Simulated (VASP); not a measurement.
# BeSe, band structure: which settings are enough?

BeSe, F-43m (no. 216), 2 atoms in the cell. TB-mBJ; PAW potentials Se, Be (PBE set). VASP 6.6.1.

Wanted: band energies at the path's corners within 0.1 eV; gap on the path within 0.05 eV.

What the run is for: bands; Route: KPOINTS_OPT.

Caution: the series after EDIFF ran at its loose choice, so their scatter is partly unfinished convergence.

Band energies at the path's corners: the two highest filled and two next bands alone, counted from the valence top.

POSCAR:
```
BeSe
1.0
    0.0000000000      2.5350000000      2.5350000000
    2.5350000000      0.0000000000      2.5350000000
    2.5350000000      2.5350000000      0.0000000000
Se Be
1 1
Direct
    0.7500000000      0.7500000000      0.7500000000
    0.0000000000      0.0000000000      0.0000000000
```

The series start from Plane-wave cutoff (eV): 290; k-point mesh: 6 × 6 × 6; k points a path segment: 12; Electronic threshold (eV): 1e-6; Bands in all (NBANDS): 16; Aspherical gradient terms in the spheres (LASPH): yes. Each series keeps the choices made before it, and each single choice may use up half of a tolerance. Times cover all steps of a run.

## Plane-wave cutoff (eV)

| Plane-wave cutoff (eV) | Band energies at the path's corners, largest deviation (eV) | Gap on the path (eV) |
|---|---|---|
| 200 | 0.05 | 3.480 |
| 250 | 0.03 | 3.484 |
| 290 | 0.03 | 3.482 |
| 320 | 0.02 | 3.481 |
| 400 | 0.01 | 3.493 |
| 500 (reference) | 0.00 | 3.497 |

Chosen: 200, the loosest value from which every tighter one stays within half of the tolerance.

## k-point mesh

| k-point mesh | Band energies at the path's corners, largest deviation (eV) | Gap on the path (eV) | Time (s) |
|---|---|---|---|
| 3 × 3 × 3 | 0.08 | 3.557 | 18 |
| 4 × 4 × 4 | 0.02 | 3.499 | 22 |
| 5 × 5 × 5 | 0.01 | 3.483 | 21 |
| 6 × 6 × 6 | 0.00 | 3.480 | 13 |
| 8 × 8 × 8 | 0.00 | 3.478 | 24 |
| 9 × 9 × 9 | 0.00 | 3.478 | 26 |
| 12 × 12 × 12 (reference) | 0.00 | 3.478 | 36 |

Chosen: 4 × 4 × 4.

## k points a path segment

| k points a path segment | Band energies at the path's corners, largest deviation (eV) | Gap on the path (eV) |
|---|---|---|
| 5 | 0.00 | 3.499 |
| 8 | 0.00 | 3.499 |
| 12 | 0.00 | 3.499 |
| 20 | 0.00 | 3.499 |
| 32 (reference) | 0.00 | 3.499 |

Chosen: 5.

## Electronic threshold (eV)

| Electronic threshold (eV) | Band energies at the path's corners, largest deviation (eV) | Gap on the path (eV) | Time (s) |
|---|---|---|---|
| 0.001 | 0.00 | 3.499 | 8.1 |
| 0.0001 | 0.00 | 3.498 | 9.5 |
| 1e-5 | 0.00 | 3.499 | 9.8 |
| 1e-6 | 0.00 | 3.499 | 15 |
| 1e-7 (reference) | 0.00 | 3.499 | 12 |

Chosen: 0.001.

## Bands in all (NBANDS)

| Bands in all (NBANDS) | Band energies at the path's corners, largest deviation (eV) | Gap on the path (eV) | Time (s) |
|---|---|---|---|
| 6 | 0.06 | 3.498 | 6.7 |
| 7 | 0.00 | 3.496 | 5.6 |
| 8 | 0.00 | 3.498 | 7.0 |
| 10 | 0.00 | 3.499 | 7.3 |
| 16 | 0.00 | 3.499 | 8.1 |
| 26 (reference) | 0.00 | 3.498 | 9.5 |

Chosen: 7.

All of these runs have EDIFF = 0.001, as chosen above, so part of the differences may be unfinished self-consistency or another electronic state.

## Aspherical gradient terms in the spheres (LASPH)

| Aspherical gradient terms in the spheres (LASPH) | Band energies at the path's corners, largest deviation (eV) | Gap on the path (eV) | Time (s) |
|---|---|---|---|
| yes | 0.00 | 3.496 | 5.6 |
| no | 0.02 | 3.507 | 2.7 |

Chosen: yes; no would be accurate enough too and is faster here.

## All choices together

| Input | Band energies at the path's corners, largest deviation (eV) | Gap on the path (eV) | Time (s) |
|---|---|---|---|
| the program's defaults (naive) | 0.02 | 3.498 | 4.0 |
| chosen settings | 0.04 | 3.496 | 5.6 |
| reference settings throughout | 0.00 | 3.495 | 154 |

The tolerance is met.

## The input

INCAR.step1:
```
SYSTEM = BeSe
ALGO = Normal ; EDIFF = 0.001
EFERMI = MIDGAP ; ENCUT = 200
GGA = PE ; GGA_COMPAT = .False.
ISMEAR = 0 ; LASPH = .True.
LCHARG = .False. ; LREAL = .False.
LWAVE = .True. ; NBANDS = 7
NELM = 120 ; PREC = Accurate
SIGMA = 0.03
```

INCAR.step2, as INCAR.step1 but for:
```
- GGA = PE
- LWAVE = .True.
+ ISTART = 1
+ LMIXTAU = .True.
+ LWAVE = .False.
+ METAGGA = MBJ
```

KPOINTS:
```
Automatic mesh
0
Gamma
  4 4 4
  0 0 0
```

KPOINTS_OPT:
```
path GXWKGLUWLK,UX
5
line-mode
reciprocal
 0.0000000000  0.0000000000  0.0000000000  G
 0.5000000000  0.0000000000  0.5000000000  X

 0.5000000000  0.0000000000  0.5000000000  X
 0.5000000000  0.2500000000  0.7500000000  W

 0.5000000000  0.2500000000  0.7500000000  W
 0.3750000000  0.3750000000  0.7500000000  K

 0.3750000000  0.3750000000  0.7500000000  K
 0.0000000000  0.0000000000  0.0000000000  G

 0.0000000000  0.0000000000  0.0000000000  G
 0.5000000000  0.5000000000  0.5000000000  L

 0.5000000000  0.5000000000  0.5000000000  L
 0.6250000000  0.2500000000  0.6250000000  U

 0.6250000000  0.2500000000  0.6250000000  U
 0.5000000000  0.2500000000  0.7500000000  W

 0.5000000000  0.2500000000  0.7500000000  W
 0.5000000000  0.5000000000  0.5000000000  L

 0.5000000000  0.5000000000  0.5000000000  L
 0.3750000000  0.3750000000  0.7500000000  K

 0.6250000000  0.2500000000  0.6250000000  U
 0.5000000000  0.0000000000  0.5000000000  X
```

Commands (each step's output is kept before the next begins):
```
cat potpaw_PBE.64/Se/POTCAR potpaw_PBE.64/Be/POTCAR > POTCAR
cp INCAR.step1 INCAR
mpirun -np 1 vasp_std > vasp.out
cp INCAR.step2 INCAR
mpirun -np 1 vasp_std > vasp.out
```

The naive input happens to agree within the tolerance here, in 4.0 s.

Limits: 5 points a segment give these numbers, but are too few to draw the bands.

The chosen input took VASP 6.6.1 5.6 s on 1 core (Intel Xeon 6975P-C (Granite Rapids)), a shared host.

## An input that fails: mixing far too strong

VASP's message: ERROR FEXCP: supplied Exchange-correletion table is too small, maximal index : 4315.

Changes against the starting input:
```
- NELM = 120
+ NELM = 61
+ IMIX = 1
+ AMIX = 2.0
+ BMIX = 0.0001
```
